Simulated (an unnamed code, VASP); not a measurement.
**GeSe in VASP and in the unnamed code**

The input INCAR:

```
SYSTEM = GeSe
  PREC = Accurate
  ENCUT = 600
  EDIFF = 1E-6
  ISMEAR = 0
  SIGMA = 0.01
  LREAL = .False.
  LASPH = .True.
  NELM = 100
  ALGO = Fast
  ISIF = 3
  LWAVE = .False.
  LCHARG = .False.
  GGA = PE
  IVDW = 12
  IBRION = 2
  NSW = 100
  EDIFFG = -0.005
```

KPOINTS

```
Automatic mesh
0
Gamma
  12 12 12
  0 0 0
```

The input POSCAR:

```
GeSe
1.0
    0.0000000000      2.8084536552      2.8084536552
    2.8084536552      0.0000000000      2.8084536552
    2.8084536552      2.8084536552      0.0000000000
Ge Se
1 1
Direct
    0.0000000000      0.0000000000      0.0000000000
    0.5000000000      0.5000000000      0.5000000000
```

Input for the unnamed code:

```yaml
crystal:
  lattice:
    - [0.0, 2.8084536552, 2.8084536552]
    - [2.8084536552, 0.0, 2.8084536552]
    - [2.8084536552, 2.8084536552, 0.0]
  atoms:
    - { symbol: Ge, position: [0.0, 0.0, 0.0] }
    - { symbol: Se, position: [0.5, 0.5, 0.5] }
basis:
  ecutwfc: 420
kpoints:
  mp_grid: { grid: [12, 12, 12] }
hamiltonian:
  xc: pbe
  pseudopotentials: { kind: paw, paw: { folder: soft_1 } }
  dispersion: d3bj
scf:
  occupations: { method: gaussian, width: 0.01 }
output:
  forces: true
  stress: true
  eigenvalues: true
  write_density: true
  write_potential: true
  elf: true
  volumetric_format: npy
relax:
  adjacent_minimum: "off"
  f_tol: 0.005
  max_steps: 80
  cell: { stress_tol: 0.05 }
```

Measurements of this composition are mostly on another form, of space group No. 62.

Alike in both runs: task relaxation of cell and atoms; functional PBE; dispersion D3(BJ); k mesh 12 × 12 × 12; occupations gaussian, width 0.01 eV; no spin polarisation.

|  | VASP | unnamed code |
| --- | --- | --- |
| version | VASP 6.6.1 | unnamed code |
| potentials or method | VASP PAW PBE potentials, release 64 (Ge_d, Se) | scalar-relativistic, plane waves, PAW |
| plane-wave cutoff (eV) | 600 | 420 |
| valence electrons in the cell | 20 | 30 |

VASP gave:

```
gap on the k mesh at the Fermi level, each at its own relaxed structure (eV) : 0.19
relaxed volume (Å³/atom)                                                     : 21.78
relaxed cell length with the largest relative difference (Å)                 : 3.950
energy change over the relaxation (meV/atom)                                 : -1
```

Q: Estimate the unnamed code's values.

A: gap on the k mesh at the Fermi level, each at its own relaxed structure (eV): 0.19; relaxed volume (Å³/atom): 21.78; relaxed cell length with the largest relative difference (Å): 3.949; energy change over the relaxation (meV/atom): -1.

The two sets of potentials don't hold the same shells in valence. The unnamed code warned: «relaxed_geometry_near_dispersion_switch».

A k mesh can miss the band edges.

Cost of the runs:

|  | VASP | unnamed code |
| --- | --- | --- |
| wall time | not given | 14 s |
| run on | 1 core | 1 thread |
| processor | Intel Xeon 6975P-C (Granite Rapids) | Intel Xeon Platinum 8375C (Ice Lake) |
| launch command | `mpirun -np 1 vasp_std > vasp.out` | `dft run input.yaml --threads 1 --pin off --max-ram 2048MiB --backend cpu --events-out ev --progress --plain --runs-dir out` |

Each run was timed once on a host shared with other jobs, which can slow it. The unnamed code's time covers its whole relaxation, of 4 steps. The unnamed code was a development build. These times show the scale of the cost.
